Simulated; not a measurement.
## A run on In$_{2}$Se$_{3}$ that went wrong

Intended: In$_{2}$Se$_{3}$, PBE, plane waves and PAW. The input:

```yaml
crystal:
  lattice:
    - [7.5124367856, 0.0, 0.0]
    - [3.7531841596, 6.5082784533, 0.0]
    - [0.0310671762, 0.0535430829, 18.6404140089]
  atoms:
    - { symbol: In, position: [0.33315194, 0.33416877, 0.8103707] }
    - { symbol: In, position: [0.66684806, 0.66583123, 0.1896293] }
    - { symbol: Se, position: [0.0, 0.0, 0.0] }
    - { symbol: Se, position: [0.3334388, 0.33118431, 0.32365472] }
    - { symbol: Se, position: [0.6665612, 0.66881569, 0.67634528] }
basis:
  ecutwfc: 420
kpoints:
  mp_grid: { grid: [4, 4, 1] }
hamiltonian:
  xc: pbe
scf:
  occupations: { method: gaussian, width: 0.1 }
  max_iter: 87
output:
  forces: true
  stress: true
  eigenvalues: true
```

Command:

```bash
dft run input.yaml --threads 1 --pin off --max-ram 2560MiB --backend cpu --events-out ev --progress --plain --runs-dir out
```

From the log (HF is the Harris–Foulkes energy, dr2 the density residual in eV):

```text
Pseudopotential: In, paw, valence charge 13, recommended cutoff 420 eV (normal)
Pseudopotential: Se, paw, valence charge 16, recommended cutoff 420 eV (normal)
Crystal: 5 atoms, lattice volume = 911.386 Å³
Basis set: ecut = 420 eV, 17867 PW (Γ), exchange–correlation on 108×108×250 points (8 copies of the dense FFT grid, shifted against one another)
Bands: 45, of which v1, the nominal top of the filled ones, is band 37 counted from 1 (36 counted from 0)
Symmetry: 2 space group operations
Space group: P-1 (ITA 2), of the structure as read, at distance tolerance 9.7e-5 Å
k-points: 10 of 16
Initial density: superposition of atomic densities, corrected by the library's trained network
SCF iter   1: HF=-27597.031566 eV  Δρ=1.70e-2  dr2=1.93e1
SCF iter   2: HF=-27666.169320 eV  Δρ=7.69e-2  dr2=3.63e2  recentre
SCF iter   3: HF=-27595.529836 eV  Δρ=2.80e-2  dr2=6.11e1
SCF iter   4: HF=-27596.751168 eV  Δρ=2.90e-2  dr2=6.38e1
   ...
SCF iter  28: HF=-27592.926974 eV  Δρ=1.17e-5  dr2=9.41e-6
SCF iter  29: HF=-27592.926974 eV  Δρ=6.65e-6  dr2=9.74e-7
SCF iter  30: F=-27592.926974 eV  HF=-27592.926974 eV  Δρ=1.30e-6  dr2=2.91e-8
SCF 1 converged in 30 iterations: F = -27592.926974 eV  dr2 = 2.91e-8
SCF converged after 30 iterations
Free energy (F): -27592.926974 eV
E sigma→0 (E₀):  -27592.751198 eV
Entropy (-TS):   -0.351554 eV (-70.311 meV/atom)
Fermi energy:    -3.123120 eV
--- Forces (eV/Å), atoms counted from 1 ---
  atom   1  In    -0.00048882    -0.00062065    -0.20581841
  atom   2  In     0.00048882     0.00062065     0.20581841
  atom   3  Se     0.00000000     0.00000000     0.00000000
  atom   4  Se     0.00003001    -0.00008055    -0.38471157
  atom   5  Se    -0.00003001     0.00008055     0.38471157
--- Stress (GPa, compression-positive) ---
       -0.555399      -0.000157       0.000639
       -0.000157      -0.555010       0.000542
        0.000639       0.000542      -0.568346
  P = ⅓ Tr σ = -0.5596 GPa (-5.596 kbar)
```

Task: Which fault does the input hold?
A. A Hubbard U on a shell that the atom lacks
B. Lattice vectors in bohr read as angstrom
C. Spin-orbit coupling without non-collinear spin
D. Starting moments far too small
E. A Hubbard U on a species that isn't in the cell

Result: B. Every length is 1.89 times too long, so the atoms are nearly free. The cure is the vectors in angstrom.

Mended input, as a difference (which also takes the mesh and smearing and iteration limit of the reference run):

```diff
 crystal:
   lattice:
-    - [7.5124367856, 0.0, 0.0]
-    - [3.7531841596, 6.5082784533, 0.0]
-    - [0.0310671762, 0.0535430829, 18.6404140089]
+    - [3.9754087609, 0.0, 0.0]
+    - [1.986098734, 3.4440312671, 0.0]
+    - [0.0164400351, 0.028333768, 9.864078364]
 kpoints:
-  mp_grid: { grid: [4, 4, 1] }
+  mp_grid: { grid: [10, 10, 4] }
 scf:
-  occupations: { method: gaussian, width: 0.1 }
-  max_iter: 87
+  occupations: { method: gaussian, width: 0.01 }
```

Result of the mended run: a largest force of 0.238 eV/Å, a gap on the mesh of 0.25 eV. The faulty run's energy lay 2.51 eV per atom higher.

Time of the mended run: 2.7 min on 1 thread of AMD EPYC (Zen 3), on a shared host, peak memory 0.98 GiB.